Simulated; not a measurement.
The following input was run with an electronic-structure code.

```yaml
crystal:
  lattice:
    - [3.8414669791, 0.0, 0.0]
    - [0.0, 3.8414669791, 0.0]
    - [0.0, 0.0, 3.8414669791]
  atoms:
    - { symbol: Mn, position: [0.0, 0.5, 0.5], spin: 2.56 }
    - { symbol: Mn, position: [0.5, 0.0, 0.5], spin: 2.56 }
    - { symbol: Mn, position: [0.5, 0.5, 0.0], spin: 2.56 }
    - { symbol: Pd, position: [0.0, 0.0, 0.0], spin: 0.48 }
    - { symbol: "N", position: [0.5, 0.5, 0.5], spin: -0.12 }
basis:
  ecutwfc: 420
kpoints:
  mp_grid: { grid: [10, 10, 10] }
hamiltonian:
  xc: pbesol
scf:
  occupations: { method: gaussian, width: 0.1 }
output:
  forces: true
  stress: true
  eigenvalues: true
  populations: true
  write_density: true
  write_potential: true
  elf: true
  volumetric_format: npy
magnetization:
  spin_polarized: true
relax:
  adjacent_minimum: "off"
  f_tol: 0.005
  max_steps: 80
  cell: { stress_tol: 0.05 }
```

Command:
```bash
dft run input.yaml --threads 1 --pin off --max-ram 2560MiB --backend cpu --events-out ev --progress --plain --runs-dir out
```

Theory: DFT PBEsol, scalar-relativistic, plane waves, PAW.

From the run's log, abridged (iterations and final results):

```
SCF iter   1: F=—  HF=-18889.502225 eV  |F-HF|=—  |Δ(HF+E_count)|=         —  Δρ=1.49e-1 (↑1.49e-1 ↓1.30e-1) dr2=6.89e1  dr2_m=2.37e-1  M=7.377 μB ∫|m|=7.572 μB  β_m=0.30  ethr=3.10e-3  ⟨swp⟩=5.7  Hψ=16589  notcnv=0
Mixer restart at iter 1: flushing history
spin=Collinear: Kerker preconditioning applied to the charge; magnetization (m = ρ↑ − ρ↓) channel mixes plain (no charge-response kernel on spin).
SCF iter   2: F=—  HF=-18890.147639 eV  |F-HF|=—  |Δ(HF+E_count)|=   6.45e-1  Δρ=3.76e-2 (↑3.76e-2 ↓3.62e-2) dr2=3.10e0  dr2_m=1.33e-1  M=7.345 μB ∫|m|=7.668 μB  β_m=0.33  ethr=3.10e-3  ⟨swp⟩=3.4  Hψ=11959  notcnv=0  defer=302
SCF iter   3: F=—  HF=-18891.080636 eV  |F-HF|=—  |Δ(HF+E_count)|=   9.33e-1  Δρ=2.25e-2 (↑2.25e-2 ↓1.96e-2) dr2=7.75e-1  dr2_m=8.92e-2  M=7.468 μB ∫|m|=7.827 μB  β_m=0.45  ethr=3.10e-3  ⟨swp⟩=2.1  Hψ=7272  notcnv=0  defer=307
SCF iter   4: F=—  HF=-18892.236206 eV  |F-HF|=—  |Δ(HF+E_count)|=    1.16e0  Δρ=1.30e-2 (↑1.30e-2 ↓9.69e-3) dr2=2.88e-1  dr2_m=2.95e-2  M=7.589 μB ∫|m|=7.974 μB  β_m=0.69  ethr=1.14e-3  ⟨swp⟩=2.1  Hψ=7185  notcnv=0  defer=300
SCF iter   5: F=—  HF=-18892.576477 eV  |F-HF|=—  |Δ(HF+E_count)|=         —  Δρ=2.33e-2 (↑2.33e-2 ↓1.69e-2) dr2=1.23e-1  dr2_m=2.00e-1  M=8.276 μB ∫|m|=8.684 μB  β_m=0.69  ethr=4.24e-4  ⟨swp⟩=2.3  Hψ=8258  notcnv=0  defer=297
Mixer restart at iter 5: flushing history
SCF iter   6: F=—  HF=-18892.528516 eV  |F-HF|=—  |Δ(HF+E_count)|=   4.80e-2  Δρ=9.08e-3 (↑4.46e-3 ↓9.08e-3) dr2=3.42e-2  dr2_m=1.82e-2  M=8.274 μB ∫|m|=8.699 μB  β_m=0.81  ethr=1.81e-4  ⟨swp⟩=2.2  Hψ=7919  notcnv=0  defer=299
SCF iter   7: F=—  HF=-18892.544302 eV  |F-HF|=—  |Δ(HF+E_count)|=   1.58e-2  Δρ=1.14e-2 (↑1.14e-2 ↓5.25e-3) dr2=2.11e-2  dr2_m=3.37e-2  M=8.490 μB ∫|m|=8.931 μB  β_m=0.76  ethr=5.03e-5  ⟨swp⟩=2.1  Hψ=9422  notcnv=0  defer=301
SCF iter   8: F=—  HF=-18892.532255 eV  |F-HF|=—  |Δ(HF+E_count)|=   1.20e-2  Δρ=9.91e-4 (↑9.91e-4 ↓7.58e-4) dr2=2.00e-3  dr2_m=8.91e-5  M=8.473 μB ∫|m|=8.925 μB  β_m=0.88  ethr=3.11e-5  ⟨swp⟩=2.1  Hψ=8985  notcnv=0  defer=294
SCF iter   9: F=—  HF=-18892.532164 eV  |F-HF|=—  |Δ(HF+E_count)|=   9.08e-5  Δρ=7.93e-4 (↑7.93e-4 ↓2.26e-4) dr2=2.09e-4  dr2_m=9.81e-5  M=8.479 μB ∫|m|=8.930 μB  β_m=0.94  ethr=2.95e-6  ⟨swp⟩=2.0  Hψ=7141  notcnv=0  defer=294
SCF iter  10: F=—  HF=-18892.532147 eV  |F-HF|=—  |Δ(HF+E_count)|=   1.64e-5  Δρ=2.59e-4 (↑2.59e-4 ↓2.03e-4) dr2=9.77e-5  dr2_m=4.65e-6  M=8.475 μB ∫|m|=8.926 μB  β_m=0.88  ethr=3.07e-7  ⟨swp⟩=2.1  Hψ=6895  notcnv=0  defer=294
SCF iter  11: F=—  HF=-18892.532054 eV  |F-HF|=—  |Δ(HF+E_count)|=   9.31e-5  Δρ=4.44e-5 (↑4.31e-5 ↓4.44e-5) dr2=3.76e-6  dr2_m=2.61e-7  M=8.472 μB ∫|m|=8.924 μB  β_m=0.94  ethr=1.44e-7  ⟨swp⟩=2.0  Hψ=6661  notcnv=0  defer=294
SCF iter  12: F=—  HF=-18892.532055 eV  |F-HF|=—  |Δ(HF+E_count)|=   5.17e-7  Δρ=6.41e-6 (↑6.41e-6 ↓6.23e-6) dr2=5.71e-8  dr2_m=5.50e-9  M=8.472 μB ∫|m|=8.924 μB  β_m=0.97  ethr=5.54e-9  ⟨swp⟩=2.0  Hψ=6879  notcnv=0  defer=294
SCF iter  13: F=-18892.532055 eV  HF=-18892.532055 eV  |F-HF|=6.87e-8  |Δ(HF+E_count)|=   7.94e-9  Δρ=6.69e-6 (↑3.34e-6 ↓6.69e-6) dr2=7.51e-8  dr2_m=2.03e-9  M=8.472 μB ∫|m|=8.924 μB  ethr=8.40e-11  ⟨swp⟩=11.8  Hψ=33572  notcnv=0
SCF 1 converged in 13 iterations: F = -18892.532055 eV  dr2 = 7.51e-8
relax step   1: F+E_penalty+E_count = -18892.53205481 eV  Δ(F+E_penalty+E_count) = +0.000e0 eV  max|allowed force component| = 4.234e-29 eV/Å  Δτ_max = 0.0000 Å  P = +0.966 GPa  Ω = 56.688 Å³  (13 SCF iters, dr2 threshold 1.00e-7 eV, accepted)
Crystal: 5 atoms, lattice volume = 56.860 Å³
Initial density: handed on by an earlier stage of this run
Starting moments: Σ|m| = 8.28 μB on 5 of 5 sites; this step starts from the density that it was given
Initial wavefunctions: those handed on with the density
SCF iter   1: F=—  HF=-18892.532616 eV  |F-HF|=—  |Δ(HF+E_count)|=         —  Δρ=1.65e-3 (↑1.65e-3 ↓8.89e-4) dr2=4.13e-4  dr2_m=7.87e-4  M=8.515 μB ∫|m|=8.969 μB  β_m=0.65  ethr=5.61e-7  ⟨swp⟩=2.0  Hψ=19726  notcnv=0
SCF iter   2: F=—  HF=-18892.532535 eV  |F-HF|=—  |Δ(HF+E_count)|=   8.10e-5  Δρ=6.01e-4 (↑6.01e-4 ↓4.27e-4) dr2=4.19e-4  dr2_m=4.98e-6  M=8.501 μB ∫|m|=8.955 μB  β_m=0.40  ethr=5.61e-7  ⟨swp⟩=2.0  Hψ=8908  notcnv=0
SCF iter   3: F=—  HF=-18892.532536 eV  |F-HF|=—  |Δ(HF+E_count)|=   1.08e-6  Δρ=5.70e-4 (↑5.70e-4 ↓4.57e-4) dr2=8.52e-6  dr2_m=1.35e-4  M=8.515 μB ∫|m|=8.969 μB  β_m=0.58  ethr=5.61e-7  ⟨swp⟩=2.0  Hψ=8048  notcnv=0
SCF iter   4: F=—  HF=-18892.532625 eV  |F-HF|=—  |Δ(HF+E_count)|=   8.98e-5  Δρ=2.96e-4 (↑2.51e-4 ↓2.96e-4) dr2=5.56e-5  dr2_m=2.90e-5  M=8.520 μB ∫|m|=8.974 μB  β_m=0.50  ethr=1.25e-8  ⟨swp⟩=2.1  Hψ=9027  notcnv=0
SCF iter   5: F=—  HF=-18892.532651 eV  |F-HF|=—  |Δ(HF+E_count)|=   2.52e-5  Δρ=1.03e-4 (↑8.70e-5 ↓1.03e-4) dr2=1.09e-6  dr2_m=4.45e-6  M=8.526 μB ∫|m|=8.980 μB  β_m=0.60  ethr=1.25e-8  ⟨swp⟩=2.8  Hψ=9545  notcnv=0
SCF iter   6: F=—  HF=-18892.532655 eV  |F-HF|=—  |Δ(HF+E_count)|=   4.34e-6  Δρ=3.54e-5 (↑3.54e-5 ↓1.57e-5) dr2=3.02e-7  dr2_m=2.90e-7  M=8.530 μB ∫|m|=8.984 μB  β_m=0.64  ethr=1.60e-9  ⟨swp⟩=2.3  Hψ=8543  notcnv=0
SCF iter   7: F=—  HF=-18892.532655 eV  |F-HF|=—  |Δ(HF+E_count)|=   3.09e-7  Δρ=1.40e-5 (↑1.40e-5 ↓4.96e-6) dr2=1.08e-7  dr2_m=3.22e-8  M=8.531 μB ∫|m|=8.984 μB  β_m=0.56  ethr=4.44e-10  ⟨swp⟩=2.0  Hψ=7173  notcnv=0
SCF iter   8: F=-18892.532655 eV  HF=-18892.532656 eV  |F-HF|=3.14e-7  |Δ(HF+E_count)|=   3.64e-7  Δρ=1.30e-5 (↑1.26e-5 ↓1.30e-5) dr2=3.68e-7  dr2_m=1.22e-9  M=8.530 μB ∫|m|=8.984 μB  ethr=1.59e-10  ⟨swp⟩=5.7  Hψ=28437  notcnv=0
SCF 2 converged in 8 iterations: F = -18892.532655 eV  dr2 = 3.68e-7
relax step   2: F+E_penalty+E_count = -18892.53265532 eV  Δ(F+E_penalty+E_count) = -6.005e-4 eV  max|allowed force component| = 1.162e-29 eV/Å  Δτ_max = 0.0000 Å  P = +0.571 GPa  Ω = 56.860 Å³  energy of the carried Pulay correction = -2.255e-4 eV  (8 SCF iters, dr2 threshold 5.00e-7 eV, accepted)
Crystal: 5 atoms, lattice volume = 57.110 Å³
SCF iter   1: F=—  HF=-18892.532647 eV  |F-HF|=—  |Δ(HF+E_count)|=         —  Δρ=2.20e-3 (↑2.20e-3 ↓1.14e-3) dr2=8.29e-4  dr2_m=1.36e-3  M=8.587 μB ∫|m|=9.045 μB  β_m=0.65  ethr=1.14e-6  ⟨swp⟩=2.0  Hψ=20110  notcnv=0
SCF iter   2: F=—  HF=-18892.532507 eV  |F-HF|=—  |Δ(HF+E_count)|=   1.40e-4  Δρ=8.43e-4 (↑8.43e-4 ↓5.92e-4) dr2=8.19e-4  dr2_m=1.03e-5  M=8.568 μB ∫|m|=9.026 μB  β_m=0.40  ethr=1.14e-6  ⟨swp⟩=2.0  Hψ=8909  notcnv=0
SCF iter   3: F=—  HF=-18892.532492 eV  |F-HF|=—  |Δ(HF+E_count)|=   1.55e-5  Δρ=7.10e-4 (↑7.10e-4 ↓5.83e-4) dr2=1.29e-5  dr2_m=2.14e-4  M=8.585 μB ∫|m|=9.043 μB  β_m=0.58  ethr=1.14e-6  ⟨swp⟩=2.0  Hψ=7897  notcnv=0
SCF iter   4: F=—  HF=-18892.532677 eV  |F-HF|=—  |Δ(HF+E_count)|=   1.85e-4  Δρ=3.48e-4 (↑2.59e-4 ↓3.48e-4) dr2=8.86e-5  dr2_m=3.33e-5  M=8.591 μB ∫|m|=9.049 μB  β_m=0.51  ethr=1.90e-8  ⟨swp⟩=2.1  Hψ=9045  notcnv=0
SCF iter   5: F=—  HF=-18892.532724 eV  |F-HF|=—  |Δ(HF+E_count)|=   4.68e-5  Δρ=1.21e-4 (↑9.51e-5 ↓1.21e-4) dr2=3.06e-6  dr2_m=5.52e-6  M=8.598 μB ∫|m|=9.056 μB  β_m=0.61  ethr=1.90e-8  ⟨swp⟩=2.8  Hψ=9638  notcnv=0
SCF iter   6: F=—  HF=-18892.532733 eV  |F-HF|=—  |Δ(HF+E_count)|=   9.73e-6  Δρ=4.32e-5 (↑4.32e-5 ↓2.12e-5) dr2=3.76e-7  dr2_m=4.74e-7  M=8.603 μB ∫|m|=9.061 μB  β_m=0.64  ethr=4.50e-9  ⟨swp⟩=2.5  Hψ=8531  notcnv=0
SCF iter   7: F=—  HF=-18892.532734 eV  |F-HF|=—  |Δ(HF+E_count)|=   2.46e-7  Δρ=1.72e-5 (↑1.72e-5 ↓6.40e-6) dr2=1.77e-7  dr2_m=4.75e-8  M=8.603 μB ∫|m|=9.061 μB  β_m=0.56  ethr=5.53e-10  ⟨swp⟩=2.1  Hψ=7099  notcnv=0
SCF iter   8: F=—  HF=-18892.532734 eV  |F-HF|=—  |Δ(HF+E_count)|=   2.30e-7  Δρ=6.49e-6 (↑6.49e-6 ↓2.31e-6) dr2=2.83e-8  dr2_m=5.67e-9  M=8.603 μB ∫|m|=9.061 μB  β_m=0.78  ethr=2.60e-10  ⟨swp⟩=2.0  Hψ=6862  notcnv=0
SCF iter   9: F=-18892.532734 eV  HF=-18892.532734 eV  |F-HF|=3.36e-8  |Δ(HF+E_count)|=   2.52e-7  Δρ=4.82e-6 (↑4.03e-6 ↓4.82e-6) dr2=3.96e-8  dr2_m=2.79e-10  M=8.603 μB ∫|m|=9.061 μB  ethr=4.16e-11  ⟨swp⟩=5.1  Hψ=29076  notcnv=0
SCF 3 converged in 9 iterations: F = -18892.532734 eV  dr2 = 3.96e-8
relax step   3: F+E_penalty+E_count = -18892.53273415 eV  Δ(F+E_penalty+E_count) = -7.883e-5 eV  max|allowed force component| = 1.212e-28 eV/Å  Δτ_max = 0.0000 Å  P = -0.056 GPa  Ω = 57.110 Å³  energy of the carried Pulay correction = -5.529e-4 eV  (9 SCF iters, dr2 threshold 5.00e-7 eV, accepted)
Crystal: 5 atoms, lattice volume = 57.089 Å³
SCF iter   1: F=—  HF=-18892.532765 eV  |F-HF|=—  |Δ(HF+E_count)|=         —  Δρ=1.76e-4 (↑1.76e-4 ↓8.97e-5) dr2=5.48e-6  dr2_m=8.55e-6  M=8.599 μB ∫|m|=9.056 μB  β_m=0.65  ethr=7.50e-9  ⟨swp⟩=2.1  Hψ=19730  notcnv=0
SCF iter   2: F=—  HF=-18892.532764 eV  |F-HF|=—  |Δ(HF+E_count)|=   5.66e-7  Δρ=6.93e-5 (↑6.93e-5 ↓4.88e-5) dr2=5.57e-6  dr2_m=6.92e-8  M=8.600 μB ∫|m|=9.058 μB  β_m=0.40  ethr=7.50e-9  ⟨swp⟩=2.0  Hψ=8912  notcnv=0
SCF iter   3: F=—  HF=-18892.532764 eV  |F-HF|=—  |Δ(HF+E_count)|=   1.39e-8  Δρ=5.53e-5 (↑5.53e-5 ↓4.69e-5) dr2=7.25e-8  dr2_m=1.34e-6  M=8.599 μB ∫|m|=9.056 μB  β_m=0.60  ethr=7.50e-9  ⟨swp⟩=2.0  Hψ=7897  notcnv=0
SCF iter   4: F=—  HF=-18892.532766 eV  |F-HF|=—  |Δ(HF+E_count)|=   1.57e-6  Δρ=2.76e-5 (↑1.93e-5 ↓2.76e-5) dr2=5.83e-7  dr2_m=1.90e-7  M=8.598 μB ∫|m|=9.056 μB  β_m=0.52  ethr=1.07e-10  ⟨swp⟩=2.2  Hψ=9069  notcnv=0
SCF iter   5: F=—  HF=-18892.532766 eV  |F-HF|=—  |Δ(HF+E_count)|=   3.38e-7  Δρ=1.02e-5 (↑8.85e-6 ↓1.02e-5) dr2=2.68e-8  dr2_m=4.23e-8  M=8.598 μB ∫|m|=9.055 μB  β_m=0.60  ethr=1.07e-10  ⟨swp⟩=2.9  Hψ=9886  notcnv=0
SCF iter   6: F=—  HF=-18892.532766 eV  |F-HF|=—  |Δ(HF+E_count)|=   5.04e-8  Δρ=4.09e-6 (↑4.09e-6 ↓1.73e-6) dr2=4.73e-9  dr2_m=3.74e-9  M=8.597 μB ∫|m|=9.055 μB  β_m=0.65  ethr=3.94e-11  ⟨swp⟩=2.2  Hψ=7949  notcnv=0
SCF iter   7: F=—  HF=-18892.532766 eV  |F-HF|=—  |Δ(HF+E_count)|=   5.85e-9  Δρ=1.80e-6 (↑1.80e-6 ↓5.99e-7) dr2=1.87e-9  dr2_m=4.98e-10  M=8.597 μB ∫|m|=9.055 μB  β_m=0.57  ethr=6.96e-12  ⟨swp⟩=2.0  Hψ=7063  notcnv=0
SCF iter   8: F=—  HF=-18892.532766 eV  |F-HF|=—  |Δ(HF+E_count)|=   2.90e-9  Δρ=6.51e-7 (↑6.51e-7 ↓2.34e-7) dr2=3.29e-10  dr2_m=4.61e-11  M=8.597 μB ∫|m|=9.055 μB  β_m=0.78  ethr=2.75e-12  ⟨swp⟩=2.0  Hψ=6915  notcnv=0
SCF iter   9: F=-18892.532766 eV  HF=-18892.532766 eV  |F-HF|=2.15e-10  |Δ(HF+E_count)|=   2.63e-9  Δρ=3.74e-7 (↑3.40e-7 ↓3.74e-7) dr2=2.58e-10  dr2_m=9.55e-13  M=8.597 μB ∫|m|=9.055 μB  ethr=1.00e-12  ⟨swp⟩=4.0  Hψ=24470  notcnv=0
SCF 4 converged in 9 iterations: F = -18892.532766 eV  dr2 = 2.58e-10
relax step   4: F+E_penalty+E_count = -18892.53276602 eV  Δ(F+E_penalty+E_count) = -3.187e-5 eV  max|allowed force component| = 1.488e-29 eV/Å  Δτ_max = 0.0000 Å  P = -0.002 GPa  Ω = 57.089 Å³  energy of the carried Pulay correction = -5.250e-4 eV  (9 SCF iters, dr2 threshold 7.93e-9 eV, accepted)
Initial wavefunctions: pseudopotential atomic-orbital guess (no wavefunctions were taken with the density)
SCF iter   1: F=—  HF=-18892.533350 eV  |F-HF|=—  |Δ(HF+E_count)|=         —  Δρ=4.92e-5 (↑4.92e-5 ↓4.84e-5) dr2=8.19e-7  dr2_m=5.76e-8  M=8.598 μB ∫|m|=9.055 μB  β_m=0.65  ethr=4.09e-8  ⟨swp⟩=3.4  Hψ=31680  notcnv=0
SCF iter   2: F=—  HF=-18892.533347 eV  |F-HF|=—  |Δ(HF+E_count)|=   3.15e-6  Δρ=2.59e-5 (↑2.59e-5 ↓2.38e-5) dr2=1.10e-6  dr2_m=4.12e-9  M=8.597 μB ∫|m|=9.055 μB  β_m=0.30  ethr=1.20e-9  ⟨swp⟩=2.0  Hψ=7182  notcnv=0
SCF iter   3: F=—  HF=-18892.533347 eV  |F-HF|=—  |Δ(HF+E_count)|=   8.17e-8  Δρ=2.16e-5 (↑2.16e-5 ↓2.11e-5) dr2=5.78e-8  dr2_m=8.95e-9  M=8.598 μB ∫|m|=9.055 μB  β_m=0.65  ethr=1.20e-9  ⟨swp⟩=2.0  Hψ=6698  notcnv=0
SCF iter   4: F=—  HF=-18892.533348 eV  |F-HF|=—  |Δ(HF+E_count)|=   7.72e-7  Δρ=5.07e-6 (↑5.07e-6 ↓3.32e-6) dr2=2.23e-8  dr2_m=3.08e-9  M=8.597 μB ∫|m|=9.055 μB  β_m=0.53  ethr=8.51e-11  ⟨swp⟩=2.0  Hψ=7447  notcnv=0
SCF iter   5: F=—  HF=-18892.533348 eV  |F-HF|=—  |Δ(HF+E_count)|=   2.50e-9  Δρ=1.78e-6 (↑1.78e-6 ↓1.78e-6) dr2=1.69e-9  dr2_m=2.16e-10  M=8.597 μB ∫|m|=9.055 μB  β_m=0.67  ethr=3.28e-11  ⟨swp⟩=2.0  Hψ=8530  notcnv=0
SCF iter   6: F=—  HF=-18892.533348 eV  |F-HF|=—  |Δ(HF+E_count)|=   6.22e-8  Δρ=2.21e-6 (↑2.21e-6 ↓1.35e-6) dr2=1.03e-9  dr2_m=1.46e-9  M=8.597 μB ∫|m|=9.055 μB  β_m=0.67  ethr=2.49e-12  ⟨swp⟩=2.0  Hψ=8485  notcnv=0
SCF iter   7: F=—  HF=-18892.533348 eV  |F-HF|=—  |Δ(HF+E_count)|=  6.04e-10  Δρ=1.14e-6 (↑1.14e-6 ↓1.03e-6) dr2=4.70e-10  dr2_m=4.76e-10  M=8.597 μB ∫|m|=9.055 μB  β_m=0.84  ethr=1.52e-12  ⟨swp⟩=2.4  Hψ=6895  notcnv=0
SCF iter   8: F=—  HF=-18892.533348 eV  |F-HF|=—  |Δ(HF+E_count)|=  8.69e-10  Δρ=7.47e-7 (↑7.47e-7 ↓2.13e-7) dr2=2.53e-10  dr2_m=7.11e-11  M=8.597 μB ∫|m|=9.055 μB  β_m=0.82  ethr=1.00e-12  ⟨swp⟩=2.2  Hψ=8015  notcnv=0
SCF iter   9: F=—  HF=-18892.533348 eV  |F-HF|=—  |Δ(HF+E_count)|=  2.18e-11  Δρ=4.50e-8 (↑4.50e-8 ↓3.43e-8) dr2=1.01e-12  dr2_m=6.44e-13  M=8.597 μB ∫|m|=9.055 μB  β_m=0.91  ethr=1.00e-12  ⟨swp⟩=2.4  Hψ=7193  notcnv=0
SCF iter  10: F=-18892.533348 eV  HF=-18892.533348 eV  |F-HF|=3.64e-12  |Δ(HF+E_count)|=    0.00e0  Δρ=5.42e-8 (↑2.65e-8 ↓5.42e-8) dr2=5.17e-12  dr2_m=1.33e-13  M=8.597 μB ∫|m|=9.055 μB  ethr=1.00e-12  ⟨swp⟩=3.8  Hψ=19353  notcnv=0
SCF 5 converged in 10 iterations: F = -18892.533348 eV  dr2 = 5.17e-12
WARN: an SCF from ferrimagnetic starting moments (-2.79, 2.79, 2.79, 0.48, -0.12 Bohr magnetons, atom by atom) was not made, by what the run has read of turns of its moments that order reads lower: the deck asks for what bars it, or types moments that do (magnetization.spin_polarized, in the input reference, names some of the keys), or the run goes by scf.lower_state_search: light, the default, which as a rule tries one only behind a close that has lost an order of both signs, or on which an open d or half-filled 4f shell of a PAW file has lost a moment that was set nearer to Hund's than to what is left; or, under a Hubbard U, one that names an f shell that the input leaves bare beside given ...
SCF converged after 10 iterations
Magnetization: 8.5974 μB (38.2987 up, 29.7013 down)
Absolute magnetization: 9.0559 μB (∫|ρ↑−ρ↓|, with the PAW one-centre terms)
Spin contamination: 0.1504 ħ² per cell (⟨S²⟩ above its minimum at these occupations)
Per-site moments (μB) at R_I (Å): [(2.40714443, 0.79416536), (2.40714443, 0.79416536), (2.40714443, 0.79416536), (0.42895815, 1.12311942), (-0.10339364, 0.79416536)]
Free energy (F): -18892.533348 eV
Harris-Foulkes:  -18892.533348 eV  (|F-HF|=3.64e-12)
Internal energy: -18892.514816 eV  (E = F + TS)
E sigma→0 (E₀):  -18892.524082 eV
Entropy (-TS):   -0.018532 eV (-3.706 meV/atom)
Fermi energy:    17.986156 eV
--- Per-component energies (eV) ---
  E_band       = -719.418455
  E_kinetic    = 1561.785508
  E_local      = -7183.505237  (includes V_loc(G=0)·N_el)
  E_nonlocal   = 998.063145
  E_hartree    = 2936.385514
  E_xc         = -567.781086
  E_vxc        = -725.136562  (∫ρ·V_xc dr)
  E_paw        = -7620.057200  (= ΣΔE_a)
  E_vpaw       = -1243.396603  (= ΣTr[D̂ρ^β])
  E_aug_tail   = 0.000255  (compensation charges beyond the density's cutoff)
  E_ewald      = -9018.245288
  E_core_change = 0.839574  (= ΣΔE_core)
  E_smearing   = -0.018532  (= −TS)
--- Forces (eV/Å), atoms counted from 1 ---
  atom   1  Mn     0.00000000     0.00000000     0.00000000
  atom   2  Mn     0.00000000     0.00000000     0.00000000
  atom   3  Mn     0.00000000     0.00000000     0.00000000
  atom   4  Pd     0.00000000     0.00000000     0.00000000
  atom   5  N      0.00000000     0.00000000     0.00000000
--- Stress (GPa, compression-positive) ---
        0.010695       0.000000       0.000000
        0.000000       0.010695       0.000000
        0.000000       0.000000       0.010695
  P = ⅓ Tr σ = 0.0107 GPa (0.107 kbar)
--- Band table (eV; the first three rows and the last of 112) ---
  k-point 0 ↑: bands = ["-66.5972", "-62.4003", "-62.3492", "-62.3492", "-32.3579", "-32.3579", "-32.3579", "-31.3974", "-31.3974", "-31.3974", "-31.1931", "-31.1931", "-31.1931", "-31.1534", "-31.1534", "-31.1534", "0.6408", "11.1418", "12.7415", "12.7415", "13.1248", "13.1248", "13.1248", "13.2460", "13.2460", "13.2460", "15.3023", "15.3023", "15.3023", "16.4623", "16.4623", "17.2893", "17.2893", "17.5066", "17.6996", "17.6996", "17.6996", "17.8834", "17.8834", "17.8834", "20.5893", "22.8720", "22.8720", "22.8720", "26.3283", "26.3283"]
  k-point 1 ↑: bands = ["-66.5972", "-62.3992", "-62.3503", "-62.3492", "-32.3572", "-32.3572", "-32.3570", "-31.3955", "-31.3955", "-31.3939", "-31.1938", "-31.1938", "-31.1933", "-31.1590", "-31.1554", "-31.1554", "0.6908", "11.1952", "12.6660", "12.8014", "12.8256", "12.8256", "12.9698", "13.2886", "13.5595", "13.5595", "15.2455", "15.3523", "15.3523", "16.4816", "16.5042", "17.2528", "17.3124", "17.4606", "17.6962", "17.6962", "17.6998", "17.7312", "17.7312", "17.8836", "20.6646", "22.4276", "23.0660", "23.0660", "26.3204", "26.8491"]
  k-point 2 ↑: bands = ["-66.5972", "-62.3960", "-62.3535", "-62.3491", "-32.3554", "-32.3554", "-32.3546", "-31.3902", "-31.3902", "-31.3839", "-31.1959", "-31.1959", "-31.1939", "-31.1747", "-31.1606", "-31.1606", "0.8262", "11.1977", "12.2925", "12.5139", "12.5139", "12.9677", "13.0522", "13.4133", "13.9276", "13.9276", "15.0840", "15.4689", "15.4689", "16.4575", "16.5369", "17.1326", "17.2584", "17.3489", "17.3558", "17.3558", "17.6940", "17.6940", "17.7001", "17.8841", "20.8576", "21.7032", "23.5530", "23.5530", "26.2991", "27.8888"]
  k-point 55 ↓: bands = ["-66.1969", "-59.3585", "-59.3585", "-59.3585", "-31.9513", "-31.9513", "-31.9513", "-28.9861", "-28.6154", "-28.6154", "-28.1893", "-28.1893", "-28.1893", "-28.0036", "-28.0036", "-28.0036", "2.4172", "10.2019", "10.2019", "10.2019", "14.4705", "14.4705", "14.4705", "14.8208", "15.5828", "15.5828", "17.8863", "17.8863", "17.8863", "18.1853", "18.1853", "18.1853", "19.1432", "19.1432", "19.1432", "20.1021", "20.1021", "20.4746", "20.4746", "20.4746", "22.3444", "22.3444", "22.3444", "24.9518", "27.7809", "28.8096"]
--- Relaxed structure (4 steps of the walk, 4 accepted, 1 SCFs on fresh bases) ---
  F+E_penalty+E_count = -18892.53334822 eV   max|allowed force component| = 2.624e-29 eV/Å   (the final SCF, on the basis selected at the relaxed cell)
  cell:  # Å, volume = 57.0888 Å³
    - [3.85049873, 0.0, 0.0]
    - [0.0, 3.85049873, 0.0]
    - [0.0, 0.0, 3.85049873]
  atoms:
    - { symbol: Mn, position: [0.0, 0.5, 0.5] }
    - { symbol: Mn, position: [0.5, 0.0, 0.5] }
    - { symbol: Mn, position: [0.5, 0.5, 0.0] }
    - { symbol: Pd, position: [0.0, 0.0, 0.0] }
    - { symbol: N, position: [0.5, 0.5, 0.5] }
--- Löwdin populations: 5 sites ---
  site symbol q [e]    m [muB]
     0     Mn     14.6577     2.8285
     1     Mn     14.6577     2.8285
     2     Mn     14.6577     2.8285
     3     Pd     17.3014     0.4555
     4      N      5.7419    -0.1392
  spilling = 0.014464 (of n_electrons = 68.000000)
```

The relaxation met its thresholds.

Time: 2.5 min on 1 thread of Arm Neoverse V1 (shared host), peak memory 0.52 GiB.

The state reached may not be the lowest one. The program reads another magnetic order as possibly lower. Moments started parallel, and an antiferromagnetic order may lie lower.